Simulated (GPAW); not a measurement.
The system is Nb3Si.

```
CELL_PARAMETERS angstrom
4.22000 0.00000 0.00000
0.00000 4.22000 0.00000
0.00000 0.00000 4.22000
ATOMIC_POSITIONS crystal
Nb 0.50000 0.50000 0.00000
Nb 0.50000 0.00000 0.50000
Nb 0.00000 0.50000 0.50000
Si 0.00000 0.00000 0.00000
```

* Program: GPAW 26.7.0
* Task: single point
* Functional: PBE
* Potentials or basis: GPAW PAW data sets (gpaw-data 1.2.1)
* Cutoff: 600 eV
* Basis: pw
* k mesh: 6 × 6 × 6
* Occupations: fermi-dirac, width 0.05 eV
* Spin: no spin polarisation

On this cell: pressure -15.9 GPa; largest force zero by symmetry; band gap on the k mesh none (metal or under the smearing width).

The same run follows on a disturbed copy (atoms moved at random, drawn with an rms of 0.05 Å):

```
Nb Si
1.0
     4.22000    0.00000    0.00000
     0.00000    4.22000    0.00000
     0.00000    0.00000    4.22000
Nb Si
3 1
Direct
  0.50307 0.50118 0.00948
  0.51109 0.00876 0.50196
  0.00640 0.50804 0.50561
  0.99510 0.99512 0.00840
```

**Question.** What does the disturbed cell give?

**Answer.** The energy (extrapolated to zero smearing) moves by +4.6 meV/atom; pressure -15.7 GPa; largest force 0.367 eV/Å; band gap on the k mesh none (metal or under the smearing width).

Forces in eV/Å, atoms in the order of the input:
```
Nb   0.071  0.137 -0.174
Nb  -0.259 -0.173  0.194
Nb  -0.021 -0.145  0.042
Si   0.209  0.182 -0.062
```

Stress tensor (GPa, compression positive):
```
-15.74   0.03  -0.05
  0.03 -15.73  -0.02
 -0.05  -0.02 -15.65
```

Caveats: so large a pressure means that the cell lies far from this level's equilibrium, or that cutoff or potentials fall short (some runs).

Cost: of two timed runs behind this (PBE single point; inputs of 4 atoms), the shorter took 25 s of wall time and the longer 2.4 min, on one thread of AMD EPYC 7R43 (Zen 3). The hosts were shared, so the times are rough.
